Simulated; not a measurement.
## YbP: levels with and without spin–orbit coupling

```
Yb P
1.0
     0.00000    2.77575    2.77575
     2.77575    0.00000    2.77575
     2.77575    2.77575    0.00000
Yb P
1 1
Direct
  0.50000 0.50000 0.50000
  0.00000 0.00000 0.00000
```

Atoms are numbered in the order listed.

Conventional cell: a = 5.551 Å, b = 5.551 Å, c = 5.551 Å, α = 90.00°, β = 90.00°, γ = 90.00°. Yb (atom 1) is surrounded by 6 P at 2.78 Å. Around P (atom 2) lie 6 Yb at 2.78 Å.

The cell is COD entry 1539819, as deposited and not checked against the literature; nothing was relaxed.

Semilocal functionals without a Hubbard term describe localised f shells poorly; where the shell is localised, the real material differs.

Methods: DFT, PBE, all-electron LAPW, scalar-relativistic; DFT, PBE, all-electron LAPW, Dirac equation with spin-orbit coupling.

Numerical set-up: a Γ-centred 13×13×13 k mesh, Fermi–Dirac smearing of 0.03 eV, basis error target 0.25 meV/atom, no spin polarisation.

Levels between -4 and 3 eV, each run counted from its own valence-band top where it has a gap, else its Fermi level. Scalar levels are listed once for both spins; with the coupling every spinor state is counted. Levels near the edges of the range can cross them.

(1) At Γ (0.000, 0.000, 0.000) the scalar-relativistic levels are -0.78 (×3), -0.37, -0.32 (×3), 1.47 (×3), 2.84 (×3). What are they with spin–orbit coupling?

(2) At L (0.500, 0.500, 0.500) the scalar-relativistic levels are -1.32 (×2), -0.43, -0.41 (×2), -0.38 (×2), -0.32, -0.29. What are they with spin–orbit coupling?

(3) At W (0.500, 0.250, 0.750) the scalar-relativistic levels are -1.97, -1.82 (×2), -0.41 (×2), -0.38, -0.37 (×2), -0.29, -0.22. What are they with spin–orbit coupling?

## Answers

(1) -1.72 (×4), -1.55 (×2), -0.70 (×2), -0.34 (×4), -0.20 (×2), 1.37 (×2), 1.41 (×4), 2.65 (×4), 2.79 (×2).

(2) -1.60 (×2), -1.58 (×2), -1.56 (×2), -1.39 (×2), -1.38 (×2), -0.26 (×2), -0.24 (×2), -0.22 (×2), -0.18 (×2).

(3) -2.11 (×2), -2.09 (×2), -1.75 (×2), -1.57 (×2), -1.56 (×2), -1.41 (×2), -0.24 (×2), -0.22 (×2), -0.21 (×2), -0.12 (×2).

Of two timed runs behind this (inputs of 2 atoms), the shorter needed 60 s of wall time and the longer 7.9 min, on one thread (processor not recorded). The program was a development build.
